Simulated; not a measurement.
## YbGdFe2Si2: what a change of kpoints.mp_grid.grid does

All numbers are calculated (PBEsol, collinear spin, no spin-orbit coupling; PAW set soft_2, 420 eV, k-mesh 4×4×4), not measured. These are the settings of the reference run.

Cell:

```
CELL_PARAMETERS angstrom
3.99614 3.99622 0.00033
3.99398 -3.99407 -0.00041
0.00006 -0.00060 -6.42940
ATOMIC_POSITIONS crystal
Fe 0.99851 0.99918 0.00098
Fe 0.49851 0.50186 0.00105
Fe 0.49852 0.99917 0.00098
Fe 0.99852 0.50184 0.00104
Si 0.24852 0.75053 0.17678
Si 0.74853 0.25047 0.17702
Si 0.24851 0.25056 0.82501
Si 0.74850 0.75050 0.82525
Yb 0.24850 0.75056 0.67821
Gd 0.74850 0.25051 0.68437
Gd 0.24853 0.25051 0.31765
Yb 0.74853 0.75047 0.32382
```

The reference run of this cell is solved again as a single point with these keys changed:

| key | reference run | changed run |
| --- | --- | --- |
| kpoints.mp_grid.grid | [4, 4, 4] | [5, 5, 5] |

**Question.** Does this change matter?

**Answer.** 

```
                                    quantity  reference run  changed run
energy, changed less reference (meV an atom)              0          0.0
                              pressure (GPa)            0.0          0.0
                        largest force (eV/Å)           0.01         0.01
                        gap on the mesh (eV)           0.00         0.00
                     moment of the cell (μB)          14.63        14.66
```

The results hardly move, so this setting matters little here. It took 43 iterations.

Caveats: the reference run: 4f shell without a U, which puts 4f levels too near the Fermi level; the reference run: Gd without a U keeps its half-filled shell, but its 4f levels lie too near the Fermi level; the reference run: open f or d shells may hold a state above the lowest; a single point, atoms not relaxed again.

Run times: of two timed runs behind this (inputs of 12 atoms), the shorter took 81 s of wall time and the longer 4.5 min, on 8 threads of Arm Neoverse V2. Of these: PBEsol cell relaxation, 4.5 min. Launch command: `dft run input.yaml --threads 8 --pin off --max-ram 14336MiB --backend cpu --events-out ev --progress --plain --runs-dir out`. The hosts were shared, so the times are rough. The program was a development build.
